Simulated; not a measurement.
**ZrC: strong compression**

The task here is to estimate one member of a computed series from the others.

The COD entry's cell or inner coordinates are ideal or old and differ from later refinements, so a difference from it is no clean test against experiment.

Computed with an electronic-structure code (DFT r²SCAN, with the methods named in each step, unless a step's input says otherwise).

### The structure to begin with

The structure is cubic, space group Fm-3m (No. 225). The conventional cell has a = 4.730 Å, b = 4.730 Å, c = 4.730 Å, α = 90.00°, β = 90.00°, γ = 90.00°. Zr (site symmetry m-3m) is surrounded by 6 C at 2.37 Å. C (site symmetry m-3m) has 6 Zr at 2.37 Å as nearest neighbours.

Structure file:

```
Zr C
1.0
     0.00000    2.36500    2.36500
     2.36500    0.00000    2.36500
     2.36500    2.36500    0.00000
Zr C
1 1
Direct
  0.50000 0.50000 0.50000
  0.00000 0.00000 0.00000
```

Whether this phase is the stable one at these pressures isn't tested.

Atoms are numbered in the order of the input: Zr1, C2.

Set-up of the first run:

The input, input.yaml:

```yaml
crystal:
  lattice:
    - [0.0, 2.365, 2.365]
    - [2.365, 0.0, 2.365]
    - [2.365, 2.365, 0.0]
  atoms:
    - { symbol: Zr, position: [0.5, 0.5, 0.5] }
    - { symbol: C, position: [0.0, 0.0, 0.0] }
kpoints:
  mp_grid: { grid: [13, 13, 13] }
  band_path:
    path:
      - [0.0, 0.0, 0.0]
      - [0.5, 0.0, 0.5]
      - [0.625, 0.25, 0.625]
      - [0.375, 0.375, 0.75]
      - [0.0, 0.0, 0.0]
      - [0.5, 0.5, 0.5]
      - [0.5, 0.25, 0.75]
      - [0.5, 0.0, 0.5]
    npoints: 14
scf:
  occupations: { method: fermi_dirac, width: 0.05 }
hamiltonian:
  xc: r2scan
  pseudopotentials: { kind: all_electron, lapw: { basis_error: 0.001 } }
output:
  forces: true
  stress: true
  eigenvalues: true
  populations: true
```

On the command line:

```
> dft run input.yaml --threads 1 --pin off --max-ram 2048MiB --backend cpu --events-out ev --progress --plain --runs-dir out
```

Steps of the session up to this table: The reference volume, LAPW; Volume scaled by 1, crystal datasets; Volume scaled by 0.8, LAPW; Volume scaled by 0.7, LAPW; Volume scaled by 0.55, LAPW; Volume scaled by 0.55, crystal datasets.

One of the session's tables, all rows but one given; the rest of the session is left out.

```
          method  volume over the first  volume (Å³/atom)  pressure (GPa)
            LAPW                      1            13.228           -2.59
            LAPW                    0.8            10.582           73.72
            LAPW                    0.7             9.260          155.09
            LAPW                   0.55                 ?               ?
             PAW                      1            13.228           -2.64
             PAW                    0.8            10.582           73.70
             PAW                    0.7             9.260          155.12
             PAW                   0.55             7.275          407.04
crystal datasets                      1            13.228           -2.59
crystal datasets                   0.55             7.275          407.19
```

Q: Estimate the row for LAPW, 0.55 from the others.

The run gave: volume (Å³/atom): 7.275; pressure (GPa): 407.16.

To keep in mind: Rows by PAW come from runs of the same series that aren't printed here. A fit over so wide a range leans to the high pressures, so B₀ can be off by several per cent. Warnings in the runs' records: gradients without spin orbit, crystal datasets made.

Timing: 10 timed runs behind this (inputs of 2 atoms) needed 4 to 16 s of wall time each (median 9.3 s), on one thread of Intel Xeon Platinum 8488C (Sapphire Rapids). The hosts were shared with other jobs. The program was a development build.
